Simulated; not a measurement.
## Na₂Se (Fm-3m) from LDA to hybrids

All numbers come from a plane-wave code. Calculated for a static, non-magnetic cell.

Structure: a 3-atom cell of Na₂Se started from a crystallographic database, at its r2SCAN minimum. The symmetry is Fm-3m (No. 225, cubic); a = 6.782 Å in the conventional setting, 25.99 Å³ an atom. Na is surrounded by 4 Se at 2.94 Å; Se is surrounded by 8 Na at 2.94 Å.

```yaml
crystal:
  lattice:
    - [0.00000, 3.39099, 3.39099]
    - [3.39099, 0.00000, 3.39099]
    - [3.39099, 3.39099, 0.00000]
  atoms:
    - { symbol: Na, position: [0.25000, 0.25000, 0.25000] }
    - { symbol: Na, position: [0.75000, 0.75000, 0.75000] }
    - { symbol: Se, position: [0.00000, 0.00000, 0.00000] }
```

Relaxed lattice by functional, symmetry kept:
```tsv
functional	k mesh	a (Å)	volume (Å³/atom)
PBE	6×6×6	6.849	26.77
r2SCAN	6×6×6	6.782	25.99
PBEsol	6×6×6	6.770	25.86
LDA	6×6×6	6.645	24.45
HSE06	4×4×4	6.802	26.23
```

On this one geometry the levels give:
```
                                    level  k mesh  gap (eV)    kind     edges  least direct gap (eV)
                                      LDA   6×6×6      1.86  direct         Γ                   1.86
                                      PBE   6×6×6      2.09  direct         Γ                   2.09
                                  PBE+SOC   6×6×6      1.98  direct         Γ                   1.98
                                   r2SCAN   6×6×6      2.67  direct         Γ                   2.67
                                    HSE06   4×4×4      3.00  direct         Γ                   3.00
                                HSE06+SOC   4×4×4      2.88  direct         Γ                   2.88
                                 DDH-PBE0   4×4×4      3.70  direct         Γ                   3.70
                                     PBE0   4×4×4      3.66  direct         Γ                   3.66
                                  r2SCAN0   4×4×4      3.98  direct         Γ                   3.98
                             Hartree-Fock   4×4×4      8.83  direct         Γ                   8.83
G0W0@PBE (232 empty bands, 120 eV, 4×4×4)   4×4×4      3.57       –  Γ (mesh)                      –
G0W0@PBE (577 empty bands, 220 eV, 4×4×4)   4×4×4      3.66       –  Γ (mesh)                      –
```
PBE: smearing of 0.02 eV; the others have fixed occupations.
Wave cutoffs: 420 eV, 500 eV (r2SCAN, r2SCAN0).
The G0W0 gap is PBE's gap over the path plus the quasiparticle shift read on the mesh. No extrapolation in bands, cutoff or mesh was made for G0W0.

HSE06 gives a direct gap of 3.00 eV at Γ. Spin-orbit coupling changes the PBE gap by -0.11 eV, to 1.98 eV; at Γ the threefold valence level splits into a fourfold and a twofold level 0.35 eV apart, the fourfold one on top. Spin-orbit coupling changes the HSE06 gap by -0.12 eV, to 2.88 eV; at Γ the threefold valence level splits into a fourfold and a twofold level 0.38 eV apart, the fourfold one on top.

Taking G0W0@PBE (577 empty bands, 220 eV, 4×4×4), 3.66 eV, as the yardstick (a computed one, not at the basis limit), PBE0 comes nearest, 0.00 eV off, at about 9 times r2SCAN's cost; G0W0 itself took about 140 times r2SCAN's cost. The others: DDH-PBE0 +0.04, r2SCAN0 +0.32, HSE06 -0.66, r2SCAN -0.99, PBE -1.57, LDA -1.80, Hartree-Fock +5.17 eV. The yardstick still moved by +0.08 eV in its last step of bands and cutoff, so this order can change. r2SCAN covers 63 % of the step from PBE to HSE06, while HSE06 needs about 10 times r2SCAN's cost (on a coarser mesh). For gaps to 0.1 eV, spin-orbit coupling (up to 0.12 eV here) has to be included. All these functionals give a gap of the same kind, direct.

r2SCAN (ground state on 6×6×6): The clamped-ion dielectric constant comes out as 3.52 in all directions. Born charges, averaged over directions: Na +0.95, Se -1.91 e. PBE (ground state on 6×6×6): The clamped-ion dielectric constant comes out as 3.90 in all directions. Born charges, averaged over directions: Na +0.97, Se -1.94 e.

On the PBEsol cell (a = 6.770 Å), with PBEsol: The zone-centre optical frequencies run from 158 to 176 cm⁻¹, none imaginary (the rest of the zone wasn't tested). With the long-range field the highest mode reaches 213 cm⁻¹. By the program's warning the force constants, and with them frequencies and ε⁰, aren't converged on this mesh. ε∞: 3.97 in all directions. With the ions relaxed, ε⁰ is 7.3 in all directions. Born charges, averaged over directions: Na +0.97, Se -1.94 e.

Only the levels marked +SOC include spin-orbit coupling.

The meshes of the hybrids are coarse, so their gaps aren't converged to the digits shown.

Timing: 20 timed runs behind this took 2.1 s to 12 min of wall time each (median 53 s), on 2 threads (processor not recorded). For example: LDA single point (3 atoms), 2.1 s; r2SCAN single point (3 atoms), 5.7 s; PBEsol relaxation (3 atoms), 6.6 s; PBE0 single point (3 atoms), 52 s; PBEsol phonon run, 64 s; r2SCAN0 single point (3 atoms), 79 s. Launch command: `dft run input.yaml --threads 2 --pin off --max-ram 2211MiB --backend cpu --events-out ev --progress --plain --runs-dir out`. Each time covers all that its run computed. The program was a development build.
